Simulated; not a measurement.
A point defect in CdTe

The calculation used an electronic-structure code, DFT PBE, scalar-relativistic, plane waves, PAW. Run with 420 eV cutoff, 2×2×2 k-mesh, Gaussian smearing of 0.01 eV, collinear spin in charge 0 alone.

Host crystal, relaxed:

```
Cd Te
1.0
     0.00000    3.30963    3.30963
     3.30963    0.00000    3.30963
     3.30963    3.30963    0.00000
Cd Te
1 1
Direct
  0.00000 0.00000 0.00000
  0.75000 0.75000 0.75000
```

Supercell of 54 atoms, rows in host cell vectors: 0 3 0; 0 0 3; 3 0 0. Atoms relax at the host's cell from a start displaced at random by 0.06 Å near the defect, so other minima may exist. The cell is small, so energies carry finite-size errors of tenths of an eV. The host's Kohn–Sham gap is 0.58 eV. Atoms are taken from and returned to the elements' standard states. Charged cells are corrected for image charges with the computed static dielectric tensor (mean 12.6) and aligned with the host's potential at far atoms (alignment terms reach 0.02 eV). No band-filling term is added, and the Fermi level counts from the host's valence band top.

Spin-orbit coupling is left out, which matters for the bands and energies of heavy elements.

The defect is a foreign atom on a Cd site at (0.000, 0.000, 0.000) of the host cell.

```tsv
charge	E_f at the valence band top (eV)	over the neutral state (eV)	moment (μB)	largest move (Å)	atoms near the site
0	1.46	0.00	0.25	0.10	2 Te at 2.77 Å, 2 Te at 2.78 Å
-1	1.78	0.32	0.00	0.10	1 Te at 2.77 Å, 3 Te at 2.78 Å
```

Among the charges computed the stable one is 0 at the valence band top, changing to -1 at 0.32 eV. In charge 0 the cell has partly filled bands: a level of the defect may be part filled, the carrier may sit in the host's bands, or levels may cross between the k points, so transitions that involve it are doubtful. Fractional moments come from partly filled bands of the small cell.

Problem. Which element is it? Judge by the nearest distance in charge 0 and covalent radii.
A. Ni
B. Ga
C. Au
D. S
E. Sc

Solution. C. The nearest neighbour is Te at 2.77 Å, and the summed covalent radii with Te are 2.74 Å for Au, 2.60 Å for Ga, 2.62 Å for Ni, 2.43 Å for S, 3.08 Å for Sc, so Au fits best. Bonds can miss such sums by a tenth of an ångström or more.

Cost: 3 runs of about 2.5 core-hours in all, on Intel Xeon 6975P-C (Granite Rapids) (shared hosts).